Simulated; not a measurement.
Structure: BaO (P6_3/mmc) from a database structure, at its r2SCAN minimum. It is hexagonal, P6_3/mmc (No. 194); conventional cell a = 3.787 Å, c = 6.617 Å, 20.54 Å³ an atom. Ba is surrounded by 6 O at 2.74 Å; O is surrounded by 6 Ba at 2.74 Å.

```cif
data_structure
_symmetry_space_group_name_H-M 'P6_3/mmc'
_symmetry_Int_Tables_number 194
_cell_length_a 3.7868
_cell_length_b 3.7868
_cell_length_c 6.6167
_cell_angle_alpha 90.000
_cell_angle_beta 90.000
_cell_angle_gamma 120.000
_cell_volume 82.17
loop_
_atom_site_label
_atom_site_type_symbol
_atom_site_symmetry_multiplicity
_atom_site_Wyckoff_symbol
_atom_site_fract_x
_atom_site_fract_y
_atom_site_fract_z
_atom_site_occupancy
Ba1 Ba 2 c 0.33333 0.66667 0.25000 1
O1 O 2 a 0.00000 0.00000 0.50000 1
```

The questions ask for values computed with a plane-wave code on this geometry. The values are computed, non-magnetic, and not measurements.

(1) What gap does LDA give, and where are the band edges?

(2) What does PBE give for the gap (12×12×4 mesh)?

(3) What does r2SCAN give for the gap (12×12×4 mesh)?

(4) How does the gap change from LDA to HSE06 (6×6×4)?

(5) Estimate the gap with HSE06+SOC on 6×6×2.

(6) Order these levels by the gap that they give, smallest first.
A. HSE06
B. r2SCAN
C. PBE0
D. LDA
E. PBE
F. DDH-PBE0
G. Hartree-Fock

(7) Relaxed again with PBEsol, is the cell stable at the zone centre, and where do its optical modes lie?

## Answers

(1) The LDA gap is indirect, 2.41 eV (Γ to M), below the direct gap of 2.43 eV at M.

(2) With PBE the valence top lies at Γ and the conduction bottom at M, 2.53 eV higher; the smallest vertical gap, at M, is 2.56 eV. The gap differs by +0.12 eV from LDA's.

(3) With r2SCAN the valence top lies at Γ and the conduction bottom at M, 2.90 eV higher; the smallest vertical gap, at M, is 2.92 eV. The gap differs by +0.49 eV from LDA's.

(4) The HSE06 gap is indirect, 3.81 eV (Γ to M), below the direct gap of 3.84 eV at M. The gap differs by +1.40 eV from LDA's.

(5) HSE06+SOC gives an indirect gap of 3.80 eV, from Γ to M; the least direct gap is 3.81 eV at M. Least and direct gap differ so little that the kind isn't settled. The gap differs by +1.39 eV from LDA's.

(6) D (2.41 eV), E (2.53 eV), B (2.90 eV), A (3.81 eV), F (4.30 eV), C (4.53 eV), G (11.32 eV).

(7) All optical modes at Γ are real, from 81 to 427 cm⁻¹ without the longitudinal term; this says nothing of other wave vectors. The long-range field leaves the highest mode where it is.

Only the levels marked +SOC include spin-orbit coupling.

The meshes of the hybrids are coarse, so their gaps aren't converged to the digits shown.

Set aside, since their points miss a band edge that the other levels read or their mesh is too coarse: LC-ωPBE.

Cost: 13 timed runs behind this took 3.1 s to 4.9 min of wall time each (median 29 s), on 2 threads of Arm Neoverse V2. For example: LDA single point (4 atoms), 3.1 s; r2SCAN single point (4 atoms), 6.6 s; PBE relaxation (4 atoms), 8.8 s; r2SCAN relaxation (4 atoms), 29 s; PBEsol phonon run, 41 s; PBE0 single point (4 atoms), 1.7 min. Launch command: `dft run input.yaml --threads 2 --pin off --max-ram 2211MiB --backend cpu --events-out ev --progress --plain --runs-dir out`. This isn't a like-for-like benchmark. The hosts were shared, and the program was a development build.
